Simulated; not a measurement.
## Stress against strain in ZrS2

```yaml
crystal:
  lattice:
    - [3.63000, 0.00000, 0.00000]
    - [-1.81500, 3.14367, 0.00000]
    - [0.00000, 0.00000, 5.85000]
  atoms:
    - { symbol: Zr, position: [0.00000, 0.00000, 0.00000] }
    - { symbol: S, position: [0.33333, 0.66667, 0.24920] }
    - { symbol: S, position: [0.66667, 0.33333, 0.75080] }
```

Atom numbers follow the list: Zr1, S2, S3.

The conventional cell has a = 3.630 Å, b = 3.630 Å, c = 5.850 Å, α = 90.00°, β = 90.00°, γ = 120.00°. Zr (atom 1) has 6 S at 2.55 Å as nearest neighbours. S (atom 2) has 3 Zr at 2.55 Å as nearest neighbours.

The cell is COD entry 5910006, as deposited and not checked against the literature; nothing was relaxed.

Level of theory: DFT, PBEsol, all-electron LAPW, scalar-relativistic.

Numerical set-up: a Γ-centred 10×10×5 k mesh, Fermi–Dirac smearing of 0.01 eV, basis error target 1 meV/atom, no spin polarisation.

The strain is applied along the Cartesian axes of the cell as listed (the other components stay zero). Fractional coordinates are held (clamped ions).

σ is the change of stress from the unstrained cell, whose pressure is -0.36 GPa (positive in compression); in σ tension is positive, so slopes are stress–strain coefficients at that pressure.

Only quantities that a quadratic follows smoothly over the whole series are listed; rougher ones are left out.

```
    εzz  σzz (GPa)  σxx (GPa)
-0.0300      -3.98      -2.22
-0.0100      -1.29      -0.69
 0.0000       0.00       0.00
 0.0100       1.26       0.65
 0.0200       2.49       1.26
 0.0300       3.69       1.83
```

Problem. Fit the series and read off the stiffness at zero strain.

Solution. Least-squares fits y = p0 + p1 x + p2 x² to the rows give σzz (GPa): p1 = 128, p2 = -160; σxx (GPa): p1 = 67.4, p2 = -220. So C33 = 128 GPa and C13 = 67 GPa, for these axes.

Problem. One run, at εzz = -0.0200, is withheld. Predict its row.

Solution. The fits give -2.62, -1.44; the run gave -2.62, -1.43.

Timing: 7 timed runs behind this (inputs of 3 atoms) took 23 to 30 s of wall time each (median 29 s), on one thread of Arm Neoverse V2 or Intel Xeon 6975P-C (Granite Rapids). Launch command: `dft run input.yaml --threads 1 --pin off --max-ram 6144MiB --backend cpu --events-out ev --progress --plain --runs-dir out`. The hosts were shared with other jobs. The program was a development build.
